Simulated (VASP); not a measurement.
# TiH2 (I4/mmm) in VASP: further runs

The runs below take TiH2 through single point, with PBE.

Program: VASP 6.6.1. These are calculated values, not measurements. Logs are shortened: lines on timing, memory, paths and dates and some standing lists are left out, and cuts for length are marked.

## Step 1: The crystal as given

The structure is tetragonal, space group I4/mmm (No. 139). Conventional cell: a = 3.202 Å, b = 3.202 Å, c = 4.208 Å, α = 90.00°, β = 90.00°, γ = 90.00°. Around Ti (site symmetry 4/mmm) lie 8 H at 1.92 Å. Around H (site symmetry -4m2) lie 4 Ti at 1.92 Å and 2 H at 2.10 Å.

## Step 2: Single point, PBE

INCAR reads:

```
ALGO = Fast
EDIFF = 1E-6
ENCUT = 520
GGA = PE
ISIF = 2
ISMEAR = 0
LASPH = T
LCHARG = F
LREAL = F
LWAVE = F
NBANDS = 14
NELM = 100
PREC = Accurate
SIGMA = 0.1
```

KPOINTS reads:

```
k-points
0
Gamma
  18 18 18
```

POSCAR reads:

```
TiH2
1.0
   -1.6008293311      1.6008293311      2.1041402347
    1.6008293311     -1.6008293311      2.1041402347
    1.6008293311      1.6008293311     -2.1041402347
Ti H
1 2
Direct
    0.0000000000      0.0000000000      0.0000000000
    0.7500000000      0.2500000000      0.5000000000
    0.2500000000      0.7500000000      0.5000000000
```

Potentials or basis: VASP PAW PBE potentials, release 64 (Ti_sv, H).

On the command line:

```bash
$ cat potpaw_PBE.64/Ti_sv/POTCAR potpaw_PBE.64/H/POTCAR > POTCAR
$ mpirun -np 1 vasp_std > vasp.out
```

OUTCAR:

```text
EDIFF = 1E-6
   ENCUT = 520
   GGA = PE
   ISIF = 2
   ISMEAR = 0
   LASPH = T
   LREAL = F
   NELM = 100
   PREC = Accurate

 ion  position               nearest neighbor table
   1  0.000  0.000  0.000-
   2  0.750  0.250  0.500-
   3  0.250  0.750  0.500-

  LATTYP: Found a body centered tetragonal cell.
 ALAT       =     3.2016586622
 C/A-ratio  =     1.3144063479

  Lattice vectors:

 A1 = (  -1.6008293311,   1.6008293311,   2.1041402347)
 A2 = (   1.6008293311,  -1.6008293311,   2.1041402347)
 A3 = (   1.6008293311,   1.6008293311,  -2.1041402347)

Analysis of symmetry for initial positions (statically):
=====================================================================
 Subroutine PRICEL returns:
 Original cell was already a primitive cell.

 Routine SETGRP: Setting up the symmetry group for a
 body centered tetragonal supercell.

 Subroutine GETGRP returns: Found 16 space group operations
 (whereof 16 operations were pure point group operations)
 out of a pool of 16 trial point group operations.

The static configuration has the point symmetry D_4h.

Analysis of symmetry for dynamics (positions and initial velocities):
=====================================================================
 Subroutine PRICEL returns:
 Original cell was already a primitive cell.

 Routine SETGRP: Setting up the symmetry group for a
 body centered tetragonal supercell.

 Subroutine GETGRP returns: Found 16 space group operations
 (whereof 16 operations were pure point group operations)
 out of a pool of 16 trial point group operations.

The dynamic configuration has the point symmetry D_4h.

 Subroutine INISYM returns: Found 16 space group operations
 (whereof 16 operations are pure point group operations),
 and found     1 'primitive' translations

----------------------------------------------------------------------------------------

                                     Primitive cell

  volume of cell :      21.5687

  direct lattice vectors                    reciprocal lattice vectors
    -1.600829331  1.600829331  2.104140235     0.000000000  0.312338105  0.237626747
     1.600829331 -1.600829331  2.104140235     0.312338105  0.000000000  0.237626747
     1.600829331  1.600829331 -2.104140235     0.312338105  0.312338105  0.000000000

  length of vectors
     3.090746709  3.090746709  3.090746709     0.392455810  0.392455810  0.441712784

  position of ions in fractional coordinates (direct lattice)
     0.000000000  0.000000000  0.000000000
     0.750000000  0.250000000  0.500000000
     0.250000000  0.750000000  0.500000000

  ion indices of the primitive-cell ions
   primitive index   ion index
                 1           1
                 2           2
                 3           3

----------------------------------------------------------------------------------------

 KPOINTS: k-points

Automatic generation of k-mesh.
 Grid dimensions read from file:
 generate k-points for:   18   18   18

 Generating k-lattice:

  Cartesian coordinates                     Fractional coordinates (reciprocal lattice)
     0.000000000  0.017352117  0.013201486     0.055555556  0.000000000  0.000000000
     0.017352117  0.000000000  0.013201486     0.000000000  0.055555556  0.000000000
     0.017352117  0.017352117  0.000000000     0.000000000  0.000000000  0.055555556

  Length of vectors
     0.021803101  0.021803101  0.024539599

  Shift w.r.t. Gamma in fractional coordinates (k-lattice)
     0.000000000  0.000000000  0.000000000

 Subroutine IBZKPT returns following result:
 ===========================================

 Found    480 irreducible k-points:

 Following reciprocal coordinates:
            Coordinates               Weight
  0.000000  0.000000  0.000000      1.000000
  0.055556 -0.000000  0.000000      8.000000
  0.111111 -0.000000  0.000000      8.000000
  0.166667 -0.000000  0.000000      8.000000
  0.222222 -0.000000  0.000000      8.000000
  0.277778 -0.000000  0.000000      8.000000
[... 16 lines left out ...]
 -0.277778  0.055556 -0.000000     16.000000
 -0.222222  0.055556 -0.000000     16.000000
 [... further k-points ...]
   k-points           NKPTS =    480   k-points in BZ     NKDIM =    480   number of bands    NBANDS=     14
   number of dos      NEDOS =    301   number of ions     NIONS =      3
   total plane-waves  NPLWV =  13824
   dimension x,y,z NGX =    24 NGY =   24 NGZ =   24
   dimension x,y,z NGXF=    48 NGYF=   48 NGZF=   48
   ions per type =               1   2
   NGX,Y,Z   is equivalent  to a cutoff of  12.91, 12.91, 12.91 a.u.
   NGXF,Y,Z  is equivalent  to a cutoff of  25.82, 25.82, 25.82 a.u.
 SYSTEM =  unknown system
   PREC   = accura    normal or accurate (medium, high low for compatibility)
   ISTART =      0    job   : 0-new  1-cont  2-samecut
   ICHARG =      2    charge: 1-file 2-atom 10-const
   ISPIN  =      1    spin polarized calculation?
   LNONCOLLINEAR =      F non collinear calculations
   LSORBIT =      F    spin-orbit coupling
   LASPH  =      T    aspherical Exc in radial PAW
   ENCUT  =  520.0 eV  38.22 Ry    6.18 a.u.   5.75  5.75  5.75*2*pi/ulx,y,z
   NELM   =    100;   NELMIN=  2; NELMDL= -5     # of ELM steps
   EDIFF  = 0.1E-05   stopping-criterion for ELM
   LREAL  =      F    real-space projection
   EDIFFG = 0.1E-04   stopping-criterion for IOM
   NSW    =      0    number of steps for IOM
   IBRION =     -1    ionic relax: 0-MD 1-quasi-New 2-CG
   NFREE  =      0    steps in history (QN), initial steepest desc. (CG)
   ISIF   =      2    stress and relaxation
   ISYM   =      2    0-nonsym 1-usesym 2-fastsym
   POTIM  = 0.5000    time-step for ionic-motion
   TEBEG  =    0.0;   TEEND  =   0.0 temperature during run
   PSTRESS=    0.0 pullay stress
   NELECT =      14.0000    total number of electrons
   NUPDOWN=      -1.0000    fix difference up-down
   EMIN   =  10.00;   EMAX   =-10.00  energy-range for DOS
   EFERMI =   0.00;   METHOD = LEGACY
   ISMEAR =     0;   SIGMA  =   0.10  broadening in eV -4-tet -1-fermi 0-gaus
   EFERMI_NEDOS =   21; number of points for ismear=-14 and -15
   IALGO  =     68    algorithm
   IMIX   =      4    mixing-type and parameters
     AMIX     =   0.40;   BMIX     =  1.00
     AMIX_MAG =   1.60;   BMIX_MAG =  1.00
  volume/ion in A,a.u.               =       7.19        48.52
  Fermi-wavevector in a.u.,A,eV,Ry     =   1.417455  2.678601 27.336533  2.009179
  Thomas-Fermi vector in A             =   2.538683
   LORBIT       =      0    0 simple, 1 ext, 2 COOP (PROOUT), +10 PAW based schemes
   GGA     = PE    functional components
   LHFCALC =     F    Hartree Fock is set to
   AEXX    =    0.0000 exact exchange contribution
   IVDW    =     0    specifies the selected vdW correction
   LEPSILON=     F    determine dielectric tensor
   LRPA    =     F    only Hartree local field effects (RPA)
 non-spin polarized calculation
 RMM-DIIS sequential band-by-band and
 Gauss-broadening in eV      SIGMA  =   0.10
  energy-cutoff  :      520.00
  volume of cell :       21.57
 maximum number of plane-waves:       593
   NGX = 11   NGY = 11   NGZ = 11

 number of electron      13.9999997 magnetization

 Free energy of the ion-electron system (eV)
  ---------------------------------------------------
  ext. energy  EPLUGINS =         0.00000000
  ---------------------------------------------------
  free energy    TOTEN  =       -16.08278106 eV

  energy without entropy =      -16.07709861  energy(sigma->0) =      -16.07993984

 E-fermi :   7.8145     XC(G=0): -11.5723

 val. band max:        7.8111835716   @ k =   0.1111   0.0556   0.0000
 cond. band min:       7.8151469307   @ k =  -0.1111   0.2222   0.0556
 fundamental gap:      0.0039633591
 Fermi energy:         7.8144740134

 k-point     1 :       0.0000    0.0000    0.0000
  band No.  band energies     occupation
      1     -49.4443      2.00000
      2     -25.5237      2.00000
      3     -25.5237      2.00000
      4     -25.5025      2.00000
      5      -2.7497      2.00000
      6       7.4433      2.00000
      7       7.4433      2.00000
      8       7.8099      1.05184
      9       8.3623      0.00000
     10       9.0179      0.00000
     11       9.5328      0.00000
     12      22.0184      0.00000
     13      23.3344      0.00000
     14      23.3344      0.00000

 k-point     2 :       0.0556   -0.0000    0.0000
  band No.  band energies     occupation
      1     -49.4426      2.00000
      2     -25.5330      2.00000
      3     -25.5257      2.00000
      4     -25.5066      2.00000
      5      -2.6728      2.00000
      6       6.8554      2.00000
      7       7.4736      2.00000
      8       7.7188      1.82412
      9       9.0039      0.00000
     10       9.1245      0.00000
     11       9.5083      0.00000
     12      21.2636      0.00000
     13      23.3658      0.00000
     14      23.6258      0.00000

 k-point     3 :       0.1111   -0.0000    0.0000
  band No.  band energies     occupation
      1     -49.4375      2.00000
      2     -25.5659      2.00000
      3     -25.5317      2.00000
      4     -25.5124      2.00000
      5      -2.4470      2.00000
      6       5.9584      2.00000
      7       7.5514      1.99980
      8       7.7969      1.19619
      9       8.9781      0.00000
     10       9.4442      0.00000
     11      10.1731      0.00000
     12      20.0558      0.00000
     13      23.3561      0.00000
     14      23.4389      0.00000
[... 324 lines left out ...]
 k-point    23 :      -0.2778    0.0556   -0.0000
  band No.  band energies     occupation
      1     -49.4128      2.00000
      2     -25.7310      2.00000
      3     -25.5611      2.00000
      4     -25.5333      2.00000
      5      -1.2193      2.00000
      6       3.9496      2.00000
      7       7.6612      1.96982
      8       8.0854      0.00013
      9       9.0645      0.00000
     10       9.5282      0.00000
     11      12.5857      0.00000
     12      17.0824      0.00000
     13      20.4472      0.00000
     14      22.3014      0.00000

 k-point    24 :      -0.2222    0.0556   -0.0000
  band No.  band energies     occupation
      1     -49.4227      2.00000
      2     -25.6643      2.00000
      3     -25.5490      2.00000
      4     -25.5267      2.00000
      5      -1.7372      2.00000
      6       4.5696      2.00000
      7       7.7074      1.86997
      8       8.0389      0.00150
      9       8.8811      0.00000
     10       9.4533      0.00000
     11      11.8780      0.00000
     12      18.1093      0.00000
     13      21.2479      0.00000
     14      22.6839      0.00000

 [... further k-points ...]

------------------------ aborting loop because EDIFF is reached ----------------------------------------

  FORCE on cell =-STRESS in cart. coord.  units (eV):
  Direction    XX          YY          ZZ          XY          YZ          ZX
  --------------------------------------------------------------------------------------
  -------------------------------------------------------------------------------------
  Total       -0.0047493     -0.0047493     -0.0072467      0.0000000      0.0000000     -0.0000000
  in kB       -0.3527886     -0.3527886     -0.5382986      0.0000000      0.0000000     -0.0000000
  external PRESSURE =      -0.4146253 kB  Pullay stress =       0.0000000 kB

 VOLUME and BASIS-vectors are now :
 -----------------------------------------------------------------------------
  energy-cutoff  :      520.00
  volume of cell :       21.57
      direct lattice vectors                 reciprocal lattice vectors
    -1.600829331  1.600829331  2.104140235     0.000000000  0.312338105  0.237626747
     1.600829331 -1.600829331  2.104140235     0.312338105  0.000000000  0.237626747
     1.600829331  1.600829331 -2.104140235     0.312338105  0.312338105  0.000000000

 POSITION                                       TOTAL-FORCE (eV/Angst)
 -----------------------------------------------------------------------------------
      0.00000      0.00000      0.00000        -0.000000     -0.000000      0.000000
      0.00000      1.60083      1.05207         0.000000      0.000000     -0.000000
      1.60083      0.00000      1.05207        -0.000000      0.000000     -0.000000
 -----------------------------------------------------------------------------------
    total drift:                                0.000000      0.000000      0.000000

  FREE ENERGIE OF THE ION-ELECTRON SYSTEM (eV)
  ---------------------------------------------------
  free  energy   TOTEN  =       -16.0827810604 eV

  energy  without entropy=      -16.0770986105  energy(sigma->0) =      -16.07993984
```

Wall time 59 s (1 thread of Intel Xeon 6975P-C (Granite Rapids), shared host); peak memory 0.25 GiB.

Results:

```
Free energy            : -16.0828 eV
Pressure               : 0.0 GPa
Band gap on the k mesh : none (metal or under the smearing width)
```

Levels at points of the mesh, in eV from the Fermi level:
```tsv
k point	band 4	band 5	band 6	band 7	band 8	band 9	band 10	band 11
(0.00, 0.00, 0.00)	-33.32	-10.56	-0.37	-0.37	0.00	0.55	1.20	1.72
(0.50, 0.00, 0.00)	-33.36	-7.32	-5.19	-0.44	0.14	2.16	2.40	4.80
(0.50, 0.50, 0.00)	-33.43	-5.72	-5.57	-3.05	2.20	2.35	2.58	6.78
(0.50, 0.50, 0.50)	-33.50	-6.38	-4.56	-2.94	2.36	2.42	2.42	7.00
```

## Step 3: Single point, PBE

This run uses another cell than the first one, of 7.25 Å³/atom, 1.008 times its volume.

INCAR reads:

```
PREC     = Accurate       # precision mode
ENCUT    = 520            # plane-wave cutoff, eV
EDIFF    = 1E-7           # SCF threshold, eV
ISMEAR   = 0              # smearing method
SIGMA    = 0.1            # smearing width, eV
LREAL    = False          # projectors in reciprocal space
LASPH    = True           # aspherical terms in the spheres
NELM     = 100            # most SCF steps
ALGO     = Fast           # electronic algorithm
ISIF     = 2              # what is computed and relaxed
LWAVE    = False          # write WAVECAR
LCHARG   = False          # write CHGCAR
GGA      = PE             # functional
NBANDS   = 14             # bands
```

KPOINTS reads:

```
Automatic mesh
0
Gamma
  8 8 8
```

POSCAR reads:

```
TiH2
1.0
   -1.5965000000      1.5965000000      2.1335000000
    1.5965000000     -1.5965000000      2.1335000000
    1.5965000000      1.5965000000     -2.1335000000
Ti H
1 2
Direct
    0.0000000000      0.0000000000      0.0000000000
    0.7500000000      0.2500000000      0.5000000000
    0.2500000000      0.7500000000      0.5000000000
```

Potentials or basis: VASP PAW PBE potentials, release 64 (Ti_sv, H).

On the command line:

```bash
$ cat potpaw_PBE.64/Ti_sv/POTCAR potpaw_PBE.64/H/POTCAR > POTCAR
$ mpirun -np 1 vasp_std > vasp.out
```

Wall time 10 s (1 thread of Intel Xeon 6975P-C (Granite Rapids), shared host); peak memory 0.14 GiB.

Results (log left out):

| Property | Result |
| --- | --- |
| Free energy | -16.0805 eV |
| Pressure | -1.1 GPa |
| Band gap on the k mesh | none (metal or under the smearing width) |

Stress tensor (GPa, compression positive):
```
-0.93  0.00  0.00
 0.00 -0.93  0.00
 0.00  0.00 -1.38
```

Levels at points of the mesh, in eV from the Fermi level:
```tsv
k point	band 4	band 5	band 6	band 7	band 8	band 9	band 10	band 11
(0.00, 0.00, 0.00)	-33.33	-10.51	-0.34	-0.34	-0.06	0.52	1.27	1.67
(0.50, 0.00, 0.00)	-33.37	-7.27	-5.17	-0.36	0.08	2.18	2.36	4.75
(0.50, 0.50, 0.00)	-33.44	-5.74	-5.48	-3.00	2.23	2.35	2.53	6.79
(0.50, 0.50, 0.50)	-33.49	-6.24	-4.71	-2.92	2.35	2.40	2.40	7.11
```
